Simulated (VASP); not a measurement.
**TiCl3: single point with PBE+D3(BJ)+U**

Crystal: TiCl3.

```
Ti Cl
1.0
     3.01830    1.74262    5.86257
    -3.01830    1.74262    5.86257
     0.00000   -3.48524    5.86257
Ti Cl
2 6
Direct
  0.33338 0.33338 0.33338
  0.66662 0.66662 0.66662
  0.42385 0.73520 0.07919
  0.07919 0.42385 0.73520
  0.73520 0.07919 0.42385
  0.57615 0.26480 0.92081
  0.92081 0.57615 0.26480
  0.26480 0.92081 0.57615
```

| Property | Result |
| --- | --- |
| Program | VASP 6.6.1 |
| Task | single point |
| Functional | PBE |
| Dispersion | D3(BJ) |
| Potentials or basis | VASP PAW PBE potentials, release 64 (Ti_sv, Cl) |
| Cutoff | 520 eV |
| k mesh | 5 × 5 × 5 |
| Occupations | fermi-dirac, width 0.05 eV |
| Spin | collinear spin, ferromagnetic start |
| Starting moments | [1.0, 1.0, 0.0, 0.0, 0.0, 0.0, 0.0, 0.0] μB |
| Hubbard terms | Ti d U = 1.0 eV |

```json
{
  "Pressure": "0.1 GPa",
  "Largest force": "0.072 eV/Å",
  "Band gap on the k mesh": "0.42 eV, indirect (least direct gap 0.52 eV)",
  "Net moment": "2.00 μB per cell",
  "Site moments": "Ti +0.86; Cl -0.01 μB",
  "Valence electrons inside the program's atomic spheres": "Ti 10.07; Cl 5.14",
  "Dispersion energy per atom": "-0.246 eV"
}
```

Forces in eV/Å, atoms in the order of the input:
```
Ti   0.000  0.000  0.003
Ti   0.000  0.000 -0.003
Cl   0.070  0.004 -0.015
Cl  -0.038  0.059 -0.015
Cl  -0.032 -0.063 -0.015
Cl  -0.070 -0.004  0.015
Cl   0.038 -0.059  0.015
Cl   0.032  0.063  0.015
```

Stress tensor (GPa, compression positive):
```
 0.22  0.00  0.00
 0.00  0.22  0.00
 0.00  0.00 -0.17
```

Levels at points of the mesh, in eV from the valence-band top:
Spin up:
| k point | band 31 | band 32 | band 33 | band 34 | band 35 | band 36 | band 37 | band 38 |
| --- | --- | --- | --- | --- | --- | --- | --- | --- |
| (0.00, 0.00, 0.00) | -2.48 | -2.48 | -0.19 | -0.15 | 0.48 | 0.48 | 0.74 | 0.74 |
Spin down:
| k point | band 29 | band 30 | band 31 | band 32 | band 33 | band 34 | band 35 | band 36 |
| --- | --- | --- | --- | --- | --- | --- | --- | --- |
| (0.00, 0.00, 0.00) | -2.74 | -2.54 | -2.49 | -2.49 | 1.08 | 1.08 | 1.36 | 1.36 |

Eigenvalues of the final occupation matrices:
| site | spin | trace | eigenvalues |
| --- | --- | --- | --- |
| site 1 d | 1 | 1.32 | 0.11 0.11 0.19 0.19 0.72 |
| site 1 d | 2 | 0.47 | 0.04 0.05 0.05 0.17 0.17 |
| site 2 d | 1 | 1.32 | 0.11 0.11 0.19 0.19 0.72 |
| site 2 d | 2 | 0.47 | 0.04 0.05 0.05 0.17 0.17 |

Wall time 9.8 min on 1 thread of Intel(R) Xeon(R) Platinum 8559C (Emerald Rapids), on a shared host, peak memory 0.65 GiB.

Caveat: an odd mesh through Γ misses points on the zone boundary, where band edges often lie.
